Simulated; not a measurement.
Computed with an electronic-structure code, DFT PBE, scalar-relativistic, plane waves, PAW.

Cutoff 420 eV; k points 10×10×10 on the computed 2-atom cell (Γ-centred); Gaussian smearing, width 0.10 eV; no spin polarisation.

```
CELL_PARAMETERS angstrom
3.58848 0.01940 0.00236
0.01940 3.52965 0.02141
0.00236 0.02141 3.57476
ATOMIC_POSITIONS crystal
In 0.53051 0.49022 0.52912
Ag 0.96949 0.00978 0.97088
```

(1) Is this geometry at equilibrium? Which atom feels the largest force?

(2) Give all forces and the stress.

Answers

(1) It isn't. Atom 2 (Ag) feels (0.38, -0.19, 0.36) eV/Å, 0.557 eV/Å in size, and symmetry-related atoms feel the same size.

(2)
```json
{"atom": "In1", "Fx": "-0.378", "Fy": "0.188", "Fz": "-0.364"}
{"atom": "Ag2", "Fx": "0.378", "Fy": "-0.188", "Fz": "0.364"}
```
Stress (GPa, compression positive):
```
-0.87 -0.57  1.57
-0.57  0.00 -0.54
 1.57 -0.54 -0.80
```

Run time: the PBE single point behind this (2 atoms in its input) needed 39 s on one thread (processor not recorded). The program was a development build.
